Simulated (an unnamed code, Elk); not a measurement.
Volume dependence in ZnSe by APW+lo

```xyz
2
Lattice="0.0000 2.8338 2.8338 2.8338 0.0000 2.8338 2.8338 2.8338 0.0000" Properties=species:S:1:pos:R:3 pbc="T T T"
Zn    0.0000    0.0000    0.0000
Se    4.2507    4.2507    4.2507
```

Atom numbers follow the list: Zn1, Se2.

The cell is COD entry 9008857, as deposited and not checked against the literature; nothing was relaxed.

These are results of DFT, PBE, all-electron APW+lo, Dirac cores, scalar-relativistic bands (Elk 11.2.3 with local patches), not measurements.

Numerical set-up: a Γ-centred 7×7×7 k mesh, Fermi–Dirac smearing of 0.0272 eV, R·Kmax = 8 on the mean sphere radius, lmax = 10, no spin polarisation; the unnamed code's LAPW agrees with Elk's plain run of this crystal within 0.15 eV in the gap (where the two part, Elk's levels and gaps are left out).

Sphere radii are held at Zn 2.13, Se 2.13 bohr in all runs.

```tsv
run	gap on the k mesh (eV)	sphere charge Zn1 (e)	sphere charge Se2 (e)
V/V(cell) = 0.94	?	28.433	31.765
V/V(cell) = 0.96	1.45	28.415	31.751
V/V(cell) = 0.97	1.40	28.407	31.744
V/V(cell) = 0.98	1.36	28.399	31.738
V/V(cell) = 0.99	1.32	28.392	31.732
V/V(cell) = 1	1.28	28.384	31.726
V/V(cell) = 1.01	1.24	28.377	31.720
V/V(cell) = 1.02	?	28.370	31.714
V/V(cell) = 1.03	1.16	28.363	31.709
V/V(cell) = 1.04	?	28.357	31.703
V/V(cell) = 1.06	1.05	28.344	31.693
```

(1) What belongs in the row "V/V(cell) = 0.94", column "gap on the k mesh (eV)"?

(2) Fill in "gap on the k mesh (eV)" for the row "V/V(cell) = 1.02".

(3) Give the missing entry: row "V/V(cell) = 1.04", column "gap on the k mesh (eV)".

Results:

(1) 1.53.

(2) 1.20.

(3) 1.12.

Wall times with 2 atoms in the input: unnamed code, 39 s, on one thread of Arm Neoverse N1 (where recorded). The times give a sense of scale. Some hosts were shared, so the times are rough. The unnamed code was a development build.
